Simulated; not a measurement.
# Sc3InC: a trial structure relaxed

Aim: relax Sc3InC from this start, structure listed in a database for this formula (Pm-3m, No. 221), and see where it ends.

Computed with an electronic-structure code (DFT PBE, scalar-relativistic, plane waves, PAW, unless a step's input says otherwise).

3 further runs of the same task are left out: 1 that didn't finish, 2 set aside as unsound or not needed.

### 1 The starting structure

The structure is cubic, space group Pm-3m (No. 221). Conventional cell: a = 4.551 Å, b = 4.551 Å, c = 4.551 Å, α = 90.00°, β = 90.00°, γ = 90.00°. Sc (site symmetry 4/mmm) is surrounded by 2 C at 2.28 Å. In (site symmetry m-3m) has 12 Sc at 3.22 Å as nearest neighbours. Around C (site symmetry m-3m) lie 6 Sc at 2.28 Å.

As a file:

```xyz
5
Lattice="4.5506 0.0000 0.0000 0.0000 4.5506 0.0000 0.0000 0.0000 4.5506" Properties=species:S:1:pos:R:3 pbc="T T T"
Sc    2.2753    0.0000    2.2753
Sc    0.0000    2.2753    2.2753
Sc    2.2753    2.2753    0.0000
In    0.0000    0.0000    0.0000
C     2.2753    2.2753    2.2753
```

### 2 Quick check of gap, pressure and forces

Contents of input.yaml:

```yaml
crystal:
  lattice:
    - [4.55062037, 0.0, 0.0]
    - [0.0, 4.55062037, 0.0]
    - [0.0, 0.0, 4.55062037]
  atoms:
    - { symbol: Sc, position: [0.5, 0.0, 0.5] }
    - { symbol: Sc, position: [0.0, 0.5, 0.5] }
    - { symbol: Sc, position: [0.5, 0.5, 0.0] }
    - { symbol: In, position: [0.0, 0.0, 0.0] }
    - { symbol: C, position: [0.5, 0.5, 0.5] }
basis:
  ecutwfc: 420
kpoints:
  mp_grid: { grid: [4, 4, 4] }
hamiltonian:
  xc: pbe
scf:
  occupations: { method: gaussian, width: 0.1 }
  lower_state_search: "off"
output:
  forces: true
  stress: true
  eigenvalues: true
```

Command:

```sh
$ dft run input.yaml --threads 1 --pin off --max-ram 2560MiB --backend cpu --events-out ev --progress --plain --runs-dir out
```

Output, shortened:

```text
Warning: RAYON_NUM_THREADS=1 ignored (pool sized by the plan → 1); use --threads N
[...]
Pseudopotentials: kind: paw
Pseudopotential: Sc, paw, valence charge 11, recommended cutoff 420 eV (normal), Sc.paw
Pseudopotential: In, paw, valence charge 13, recommended cutoff 420 eV (normal), In.paw
Pseudopotential: C, paw, valence charge 4, recommended cutoff 420 eV (normal), C.paw
Functional definition: PBE
[...]
Crystal: 5 atoms, lattice volume = 94.235 Å³
Basis set: ecut = 420 eV, 1839 PW (Γ), exchange–correlation on 64×64×64 points (8 copies of the dense FFT grid, shifted against one another)
Bands: 30, of which v1, the nominal top of the filled ones, is band 25 counted from 1 (24 counted from 0)
Symmetry: 48 space group operations
Space group: Pm-3m (ITA 221), of the structure as read, at distance tolerance 4.6e-5 Å
k-points: 10 of 64
[...]
SCF iter   1: F=—  HF=-12259.617494 eV  |F-HF|=—  |Δ(HF+E_count)|=         —  Δρ=3.10e-3  dr2=2.70e-2  ethr=1.77e-3  ⟨swp⟩=4.8  Hψ=1206  notcnv=0
[...]
SCF iter   6: F=-12259.609207 eV  HF=-12259.609207 eV  |F-HF|=1.23e-8  |Δ(HF+E_count)|=   7.10e-7  Δρ=1.06e-5  dr2=5.86e-8  ethr=2.00e-10  ⟨swp⟩=5.7  Hψ=1193  notcnv=0
[...]
SCF converged after 6 iterations
Free energy (F): -12259.609207 eV
[...]
E sigma→0 (E₀):  -12259.607340 eV
Entropy (-TS):   -0.003734 eV (-0.747 meV/atom)
Fermi energy:    10.727060 eV
[...]
--- Forces (eV/Å), atoms counted from 1 ---
  atom   1  Sc     0.00000000    -0.00000000     0.00000000
  atom   2  Sc     0.00000000     0.00000000     0.00000000
  atom   3  Sc     0.00000000    -0.00000000     0.00000000
  atom   4  In    -0.00000000     0.00000000     0.00000000
  atom   5  C      0.00000000     0.00000000     0.00000000
[...]
--- Stress (GPa, compression-positive) ---
        0.159953       0.000000       0.000000
        0.000000       0.159953       0.000000
        0.000000       0.000000       0.159953
  P = ⅓ Tr σ = 0.1600 GPa (1.600 kbar)
--- Band table (eV; the first three rows and the last of 10) ---
[...]
```

Run time: 1.5 s. Hardware: 1 thread of Arm Neoverse V2, shared host; peak memory 0.35 GiB.

From the probe: pressure 0.2 GPa, largest force 0.00 eV/Å, gap on this mesh none (metal). The gap decides the next run's mesh: 8×8×8 points.

### 3 Relaxing cell and atoms

input.yaml, as its differences from that of step 2:

```diff
@@ -14,3 +14,3 @@
 kpoints:
-  mp_grid: { grid: [4, 4, 4] }
+  mp_grid: { grid: [8, 8, 8] }
 hamiltonian:
@@ -19,3 +19,2 @@
   occupations: { method: gaussian, width: 0.1 }
-  lower_state_search: "off"
 output:
@@ -24 +23,6 @@
   eigenvalues: true
+relax:
+  adjacent_minimum: "off"
+  f_tol: 0.01
+  max_steps: 80
+  cell: { stress_tol: 0.05 }
```

Command:

```sh
$ dft run input.yaml --threads 1 --pin off --max-ram 2560MiB --backend cpu --events-out ev --progress --plain --runs-dir out
```

Output:

```text
Warning: RAYON_NUM_THREADS=1 ignored (pool sized by the plan → 1); use --threads N
Engine: dft, aarch64-unknown-linux-gnu
Pseudopotentials: kind: paw
Pseudopotential: Sc, paw, valence charge 11, recommended cutoff 420 eV (normal), Sc.paw
Pseudopotential: In, paw, valence charge 13, recommended cutoff 420 eV (normal), In.paw
Pseudopotential: C, paw, valence charge 4, recommended cutoff 420 eV (normal), C.paw
Functional definition: PBE
  parameter kappa = 0.804
  parameter beta = 0.06672455060314922
  exchange = pbe_x(kappa = kappa, mu = beta*pi^2/3)
  correlation = pbe_c(beta = beta)
Crystal: 5 atoms, lattice volume = 94.235 Å³
Basis set: ecut = 420 eV, 1839 PW (Γ), exchange–correlation on 64×64×64 points (8 copies of the dense FFT grid, shifted against one another)
Bands: 30, of which v1, the nominal top of the filled ones, is band 25 counted from 1 (24 counted from 0)
Symmetry: 48 space group operations
Space group: Pm-3m (ITA 221), of the structure as read, at distance tolerance 4.6e-5 Å
k-points: 35 of 512
Non-local potential: Sc, projectors of the file, l = 0: 3, l = 1: 2, l = 2: 3, l = 3: 1
Non-local potential: In, projectors of the file, l = 0: 2, l = 1: 2, l = 2: 2, l = 3: 2
Non-local potential: C, projectors of the file, l = 0: 2, l = 1: 2, l = 2: 1
PAW form: soft (Blöchl's): semilocal exchange-correlation on the pseudo side does not see the compensation charge
PAW one-centre angular grid: Sc, 590 points (default); XC on 64 Gauss nodes
PAW one-centre angular grid: In, 590 points (default); XC on 64 Gauss nodes
PAW one-centre angular grid: C, 110 points (default); XC on 64 Gauss nodes
Initial density: superposition of atomic densities (neutral atoms: chi_scale 0, normalization atom), corrected by the library's trained network
Initial wavefunctions: pseudopotential atomic-orbital guess
Functional: x = pbe(κ = 0.804, μ = 0.2195149727645171), c = pbe(β = 0.06672455060314922)
SCF iter   1: F=—  HF=-12259.631620 eV  |F-HF|=—  |Δ(HF+E_count)|=         —  Δρ=3.20e-3  dr2=2.97e-2  ethr=1.77e-3  ⟨swp⟩=4.8  Hψ=4261  notcnv=0
preconditioner: auto → Kerker (q_TF=auto, 2.455 Å⁻¹)  [metal: Δε(μ)=0.118 eV  Ē_g=8.701 eV  σ=0.100 eV  W_gap=0.47  n_scr=26 (ndim 8)  ℏωp=19.5 eV  f_vac=0.000  D(μ)=0.54/eV (n_scr^D=0)]
SCF iter   2: F=—  HF=-12259.626074 eV  |F-HF|=—  |Δ(HF+E_count)|=   5.55e-3  Δρ=1.98e-3  dr2=1.19e-2  ethr=5.95e-5  ⟨swp⟩=1.1  Hψ=1338  notcnv=0
SCF iter   3: F=—  HF=-12259.622541 eV  |F-HF|=—  |Δ(HF+E_count)|=   3.53e-3  Δρ=6.13e-4  dr2=9.49e-4  ethr=2.38e-5  ⟨swp⟩=2.0  Hψ=1274  notcnv=0
SCF iter   4: F=—  HF=-12259.622327 eV  |F-HF|=—  |Δ(HF+E_count)|=   2.14e-4  Δρ=2.99e-4  dr2=8.82e-5  ethr=1.90e-6  ⟨swp⟩=2.0  Hψ=1307  notcnv=0
SCF iter   5: F=—  HF=-12259.622252 eV  |F-HF|=—  |Δ(HF+E_count)|=   7.49e-5  Δρ=8.08e-5  dr2=5.64e-6  ethr=1.76e-7  ⟨swp⟩=2.0  Hψ=1309  notcnv=0
SCF iter   6: F=—  HF=-12259.622253 eV  |F-HF|=—  |Δ(HF+E_count)|=   4.81e-7  Δρ=1.85e-5  dr2=2.94e-7  ethr=1.13e-8  ⟨swp⟩=2.0  Hψ=1240  notcnv=0
SCF iter   7: F=-12259.622253 eV  HF=-12259.622253 eV  |F-HF|=7.72e-9  |Δ(HF+E_count)|=  4.80e-10  Δρ=4.63e-6  dr2=2.39e-8  ethr=2.00e-10  ⟨swp⟩=7.6  Hψ=3927  notcnv=0
SCF 1 converged in 7 iterations: F = -12259.622253 eV  dr2 = 2.39e-8
relax step   1: F+E_penalty+E_count = -12259.62225274 eV  Δ(F+E_penalty+E_count) = +0.000e0 eV  max|allowed force component| = 3.534e-29 eV/Å  Δτ_max = 0.0000 Å  P = +0.149 GPa  Ω = 94.235 Å³  (7 SCF iters, dr2 threshold 1.00e-7 eV, accepted)
Crystal: 5 atoms, lattice volume = 94.454 Å³
Initial density: handed on by an earlier stage of this run
Initial wavefunctions: those handed on with the density
iter 1 solved again at ethr=4.01e-7 eV; its pass at ethr=3.10e-3 eV (dr2=2.00e-4 eV) is discarded
SCF iter   1: F=—  HF=-12259.622288 eV  |F-HF|=—  |Δ(HF+E_count)|=         —  Δρ=3.12e-4  dr2=1.96e-4  ethr=4.01e-7  ⟨swp⟩=2.6  Hψ=5587  notcnv=0
preconditioner: auto → Kerker (q_TF=auto, 2.454 Å⁻¹)  [metal: Δε(μ)=0.086 eV  Ē_g=8.629 eV  σ=0.100 eV  W_gap=0.39  n_scr=26 (ndim 8)  ℏωp=19.5 eV  f_vac=0.000  D(μ)=0.53/eV (n_scr^D=0)]
SCF iter   2: F=—  HF=-12259.622253 eV  |F-HF|=—  |Δ(HF+E_count)|=   3.49e-5  Δρ=8.18e-5  dr2=2.21e-5  ethr=3.92e-7  ⟨swp⟩=2.0  Hψ=1285  notcnv=0
SCF iter   3: F=—  HF=-12259.622192 eV  |F-HF|=—  |Δ(HF+E_count)|=   6.11e-5  Δρ=4.24e-5  dr2=5.15e-6  ethr=4.41e-8  ⟨swp⟩=2.0  Hψ=1283  notcnv=0
SCF iter   4: F=—  HF=-12259.622191 eV  |F-HF|=—  |Δ(HF+E_count)|=   1.57e-6  Δρ=1.03e-5  dr2=3.10e-7  ethr=1.03e-8  ⟨swp⟩=2.0  Hψ=1295  notcnv=0
SCF iter   5: F=-12259.622191 eV  HF=-12259.622191 eV  |F-HF|=2.12e-9  |Δ(HF+E_count)|=   9.27e-8  Δρ=3.31e-6  dr2=1.22e-8  ethr=1.11e-10  ⟨swp⟩=5.1  Hψ=3463  notcnv=0
SCF 2 converged in 5 iterations: F = -12259.622191 eV  dr2 = 1.22e-8
relax step   2: F+E_penalty+E_count = -12259.62219059 eV  Δ(F+E_penalty+E_count) = +6.215e-5 eV  max|allowed force component| = 9.361e-30 eV/Å  Δτ_max = 0.0000 Å  P = -0.080 GPa  Ω = 94.454 Å³  energy of the carried Pulay correction = -1.090e-4 eV  (5 SCF iters, dr2 threshold 5.53e-8 eV, accepted)
Crystal: 5 atoms, lattice volume = 94.377 Å³
iter 1 solved again at ethr=4.64e-8 eV; its pass at ethr=3.10e-3 eV (dr2=2.32e-5 eV) is discarded
SCF iter   1: F=—  HF=-12259.622307 eV  |F-HF|=—  |Δ(HF+E_count)|=         —  Δρ=1.07e-4  dr2=2.28e-5  ethr=4.64e-8  ⟨swp⟩=2.6  Hψ=5602  notcnv=0
preconditioner: auto → Kerker (q_TF=auto, 2.454 Å⁻¹)  [metal: Δε(μ)=0.086 eV  Ē_g=8.627 eV  σ=0.100 eV  W_gap=0.39  n_scr=26 (ndim 8)  ℏωp=19.5 eV  f_vac=0.000  D(μ)=0.53/eV (n_scr^D=0)]
SCF iter   2: F=—  HF=-12259.622252 eV  |F-HF|=—  |Δ(HF+E_count)|=   5.55e-5  Δρ=2.93e-5  dr2=2.72e-6  ethr=4.56e-8  ⟨swp⟩=2.0  Hψ=1281  notcnv=0
SCF iter   3: F=—  HF=-12259.622248 eV  |F-HF|=—  |Δ(HF+E_count)|=   3.77e-6  Δρ=1.41e-5  dr2=5.45e-7  ethr=5.44e-9  ⟨swp⟩=2.0  Hψ=1291  notcnv=0
SCF iter   4: F=—  HF=-12259.622248 eV  |F-HF|=—  |Δ(HF+E_count)|=   1.65e-7  Δρ=3.40e-6  dr2=3.16e-8  ethr=1.09e-9  ⟨swp⟩=2.0  Hψ=1295  notcnv=0
SCF iter   5: F=-12259.622248 eV  HF=-12259.622248 eV  |F-HF|=2.76e-10  |Δ(HF+E_count)|=   9.80e-9  Δρ=1.08e-6  dr2=1.33e-9  ethr=3.16e-11  ⟨swp⟩=4.1  Hψ=3095  notcnv=0
SCF 3 converged in 5 iterations: F = -12259.622248 eV  dr2 = 1.33e-9
relax step   3: F+E_penalty+E_count = -12259.62224762 eV  Δ(F+E_penalty+E_count) = -5.704e-5 eV  max|allowed force component| = 1.058e-29 eV/Å  Δτ_max = 0.0000 Å  P = -0.000 GPa  Ω = 94.377 Å³  energy of the carried Pulay correction = -7.101e-5 eV  (5 SCF iters, dr2 threshold 1.58e-8 eV, accepted)
Initial wavefunctions: pseudopotential atomic-orbital guess (no wavefunctions were taken with the density)
iter 1 solved again at ethr=1.83e-8 eV; its pass at ethr=3.10e-3 eV (dr2=9.14e-6 eV) is discarded
SCF iter   1: F=—  HF=-12259.622407 eV  |F-HF|=—  |Δ(HF+E_count)|=         —  Δρ=6.04e-6  dr2=8.16e-9  ethr=1.83e-8  ⟨swp⟩=3.7  Hψ=6965  notcnv=0
preconditioner: auto → Kerker (q_TF=auto, 2.454 Å⁻¹)  [metal: Δε(μ)=0.086 eV  Ē_g=8.628 eV  σ=0.100 eV  W_gap=0.39  n_scr=26 (ndim 8)  ℏωp=19.5 eV  f_vac=0.000  D(μ)=0.53/eV (n_scr^D=0)]
SCF iter   2: F=—  HF=-12259.622353 eV  |F-HF|=—  |Δ(HF+E_count)|=   5.39e-5  Δρ=3.79e-6  dr2=6.16e-9  ethr=1.63e-11  ⟨swp⟩=3.0  Hψ=2154  notcnv=0
SCF iter   3: F=—  HF=-12259.622353 eV  |F-HF|=—  |Δ(HF+E_count)|=   1.94e-9  Δρ=1.92e-6  dr2=8.53e-10  ethr=1.23e-11  ⟨swp⟩=2.0  Hψ=1284  notcnv=0
SCF iter   4: F=—  HF=-12259.622353 eV  |F-HF|=—  |Δ(HF+E_count)|=   1.38e-9  Δρ=4.43e-7  dr2=1.80e-10  ethr=1.71e-12  ⟨swp⟩=2.0  Hψ=1284  notcnv=0
SCF iter   5: F=-12259.622353 eV  HF=-12259.622353 eV  |F-HF|=3.64e-12  |Δ(HF+E_count)|=  1.46e-11  Δρ=1.57e-7  dr2=2.11e-11  ethr=1.00e-12  ⟨swp⟩=3.2  Hψ=3461  notcnv=0
SCF 4 converged in 5 iterations: F = -12259.622353 eV  dr2 = 2.11e-11
relax step   4: F+E_penalty+E_count = -12259.62235297 eV  Δ(F+E_penalty+E_count) = -1.053e-4 eV  max|allowed force component| = 1.637e-29 eV/Å  Δτ_max = 0.0000 Å  P = +0.000 GPa  Ω = 94.377 Å³  stress off target by 3.80e-4 GPa  SCF on the basis re-selected at this cell (its energy is not comparable with the rows above)  (5 SCF iters)
basis re-selected at this cell: Δ(F+E_penalty+E_count) = -1.053e-4 eV, ΔP = +0.001 GPa vs the last step (what re-selecting the basis moved, of the pressure what is left beyond the Pulay correction that the steps carried, after the strain that the cell walked since its last selection, with what the two solves' SCF thresholds leave and, on support functions, any second-order correction that the steps lacked; it is no measure of the basis error at this ecutwfc). This SCF's stress stands 3.80e-4 GPa from its target on what of the cell is left free (relax.cell.stress_tol is 5.00e-2 GPa) and its largest allowed force component is 1.64e-29 eV/Å (relax.f_tol is 1.00e-2 eV/Å): within both
SCF converged after 5 iterations
Free energy (F): -12259.622353 eV
Harris-Foulkes:  -12259.622353 eV  (|F-HF|=3.64e-12)
Internal energy: -12259.619706 eV  (E = F + TS)
E sigma→0 (E₀):  -12259.621030 eV
Entropy (-TS):   -0.002647 eV (-0.529 meV/atom)
Fermi energy:    10.681702 eV
--- Per-component energies (eV) ---
  E_band       = -444.533825
  E_kinetic    = 1117.029642
  E_local      = -3459.152026  (includes V_loc(G=0)·N_el)
  E_nonlocal   = 637.104396
  E_hartree    = 1233.115282
  E_xc         = -579.710735
  E_vxc        = -550.918774  (∫ρ·V_xc dr)
  E_paw        = -7118.147666  (= ΣΔE_a)
  E_vpaw       = -654.827636  (= ΣTr[D̂ρ^β])
  E_aug_tail   = 0.000063  (compensation charges beyond the density's cutoff)
  E_ewald      = -4089.858662
  E_smearing   = -0.002647  (= −TS)
  E_closure    = 0.000000  (closes the sum)
  Σ components = -12259.622353   (vs F -12259.622353, Δ=0.00e0)
--- Forces (eV/Å), atoms counted from 1 ---
  atom   1  Sc     0.00000000    -0.00000000     0.00000000
  atom   2  Sc     0.00000000     0.00000000     0.00000000
  atom   3  Sc    -0.00000000     0.00000000     0.00000000
  atom   4  In    -0.00000000     0.00000000    -0.00000000
  atom   5  C      0.00000000    -0.00000000     0.00000000
  max |Σ_I F_I| component: 1.28e-29 eV/Å
--- Stress (GPa, compression-positive) ---
        0.000380      -0.000000       0.000000
       -0.000000       0.000380      -0.000000
        0.000000      -0.000000       0.000380
  P = ⅓ Tr σ = 0.0004 GPa (0.004 kbar)
--- Band table (eV; the first three rows and the last of 35) ---
  k-point 0: bands = ["-38.4785", "-38.4040", "-38.4040", "-17.2518", "-17.2518", "-17.2518", "-17.1012", "-17.1012", "-17.1012", "-16.8899", "-16.8899", "-16.8899", "-2.8213", "-2.8213", "-2.8185", "-2.8185", "-2.8185", "0.5321", "4.4776", "9.5958", "9.5958", "9.5958", "10.3896", "10.3896", "10.7653", "10.7653", "10.7653", "13.1649", "13.1649", "13.1649"]
  k-point 1: bands = ["-38.4760", "-38.4065", "-38.4040", "-17.2451", "-17.2451", "-17.2427", "-17.1034", "-17.1034", "-17.1021", "-16.9026", "-16.8947", "-16.8947", "-2.8199", "-2.8183", "-2.8175", "-2.8175", "-2.8167", "0.6112", "4.5515", "9.1442", "9.5437", "9.5437", "10.4032", "10.5016", "10.6796", "10.6796", "10.8039", "12.5500", "12.9792", "12.9792"]
  k-point 2: bands = ["-38.4690", "-38.4135", "-38.4040", "-17.2269", "-17.2269", "-17.2173", "-17.1103", "-17.1103", "-17.1043", "-16.9365", "-16.9066", "-16.9066", "-2.8177", "-2.8164", "-2.8149", "-2.8149", "-2.8055", "0.8165", "4.7371", "8.4269", "9.4297", "9.4297", "9.8626", "10.4838", "10.4838", "10.8146", "10.9065", "12.2181", "13.0254", "13.0254"]
  k-point 34: bands = ["-38.4284", "-38.4284", "-38.4284", "-17.3342", "-17.2652", "-17.2652", "-17.2652", "-17.0007", "-17.0007", "-17.0007", "-16.8252", "-16.8252", "-2.8313", "-2.8313", "-2.8313", "-2.7753", "-2.7753", "2.3746", "5.9211", "7.1543", "7.1543", "7.1543", "9.7734", "9.7734", "9.7734", "12.1129", "12.1129", "12.1129", "12.3898", "12.3898"]
--- Relaxed structure (3 steps of the walk, 3 accepted, 1 SCFs on fresh bases) ---
  F+E_penalty+E_count = -12259.62235297 eV   max|allowed force component| = 1.637e-29 eV/Å   (the final SCF, on the basis selected at the relaxed cell)
  cell:  # Å, volume = 94.3773 Å³
    - [4.552910838717876, -1.2037062152420224e-34, -8.024708101613482e-35]
    - [8.024708101613486e-36, 4.552910838717876, 2.0061770254033706e-36]
    - [-8.024708101613482e-35, 2.0061770254033706e-36, 4.552910838717876]
  atoms:
    - { symbol: Sc, position: [0.5, 6.612868784170802e-38, 0.5] }
    - { symbol: Sc, position: [-1.7634316751555383e-37, 0.5, 0.5] }
    - { symbol: Sc, position: [0.5, 0.5, 8.266085970090635e-39] }
    - { symbol: In, position: [7.163941170260315e-38, -1.3087969450636674e-38, -4.684115385295995e-38] }
    - { symbol: C, position: [0.5, 0.5, 0.5] }
```

Wall time 17 s (1 thread of Arm Neoverse V2, shared host); peak memory 0.41 GiB.

The steps of the relaxation:

| step | energy from step 1 (eV/cell) | largest force component (eV/Å) | pressure (GPa) | volume (Å³) |
| --- | --- | --- | --- | --- |
| 1 | 0.0000 | 0.0000 | 0.15 | 94.23 |
| 2 | 0.0001 | 0.0000 | -0.08 | 94.45 |
| 3 | 0.0000 | 0.0000 | 0.00 | 94.38 |
| 4 | -0.0001 | 0.0000 | 0.00 | 94.38 |

Step 1 is the start. Step 4 repeats the geometry before it on a plane-wave basis chosen anew for that cell, so its energy need not be comparable with the rows above.

|  | before | after | change |
| --- | --- | --- | --- |
| a (Å) | 4.551 | 4.553 | +0.1 % |
| b (Å) | 4.551 | 4.553 | +0.1 % |
| c (Å) | 4.551 | 4.553 | +0.1 % |
| volume (Å³/atom) | 18.85 | 18.88 | +0.2 % |
| shortest distance (Å) | 2.275 | 2.276 | +0.1 % |
| space group (0.01 Å) | Pm-3m | Pm-3m | same |

Forces and stress were held to the start's 48 operations: a distortion of lower symmetry was not tested.

### 4 Results

Formation energies count from the elements, computed with the same settings in runs not shown here.

```
                          quantity                                                                      value
                              cell  a = 4.553 Å, b = 4.553 Å, c = 4.553 Å, α = 90.00°, β = 90.00°, γ = 90.00°
                       space group                                                            Pm-3m (No. 221)
                            volume                                                              18.88 Å³/atom
                   gap on the mesh                                                               none (metal)
formation energy from the elements                                                             -0.680 eV/atom
```

What this shows: The space group stayed Pm-3m, and from the first guess the volume went from 18.85 to 18.88 Å³/atom. With -0.68 eV/atom it lies under the elements, which doesn't yet make it stable against other compounds of them.
